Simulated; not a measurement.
# Calculated N-14 nuclear quadrupole resonance for Ge₃N₄

Cell: a computed structure from the Materials Project (it need not be an observed phase).

Space group I-43d (No. 220); a = 6.8734 Å.

```csv
site,Wyckoff,site symmetry,x,y,z
Ge,12b,-4..,0.7500,0.3750,0.5000
N,16c,.3.,0.2225,0.7225,0.7775
```

One atom of each set is listed; the run and its k-mesh use a cell of 14 atoms with edges of 5.95, 5.95, 5.95 Å.

Computed with an electronic-structure code: DFT, PBE, plane waves and PAW, scalar-relativistic, 420 eV cutoff, Γ-centred 6×6×6 k-points, Fermi–Dirac smearing 0.02 eV.

N-14: I = 1, Q = 20.44 mb (year-2017 value). Static lattice, zero field.

(1) The simulated lines lie at 3.24 MHz. What are |C_Q|, η and |V_zz| at N?

## Answers

(1) For I = 1 the lines are ν± = (3/4)|C_Q|(1 ± η/3) and ν₀ = |C_Q|η/2. Here |C_Q| = 4.33 MHz, η = 0.00 and |V_zz| = 8.75 × 10²¹ V/m². The calculation gives V_zz negative; the lines don't show the sign. The site has 3 Ge at 1.86 Å.

An axis of threefold or higher order runs through N, so V_zz lies along it and η is zero.

Time and hardware: the run behind this (14 atoms in its input) took 22 s on one thread of Arm Neoverse V2. The command was `dft run input.yaml --threads 1 --pin off --max-ram 2560MiB --backend cpu --events-out ev --progress --plain --runs-dir out`. The host was shared with other jobs. The program was a development build.
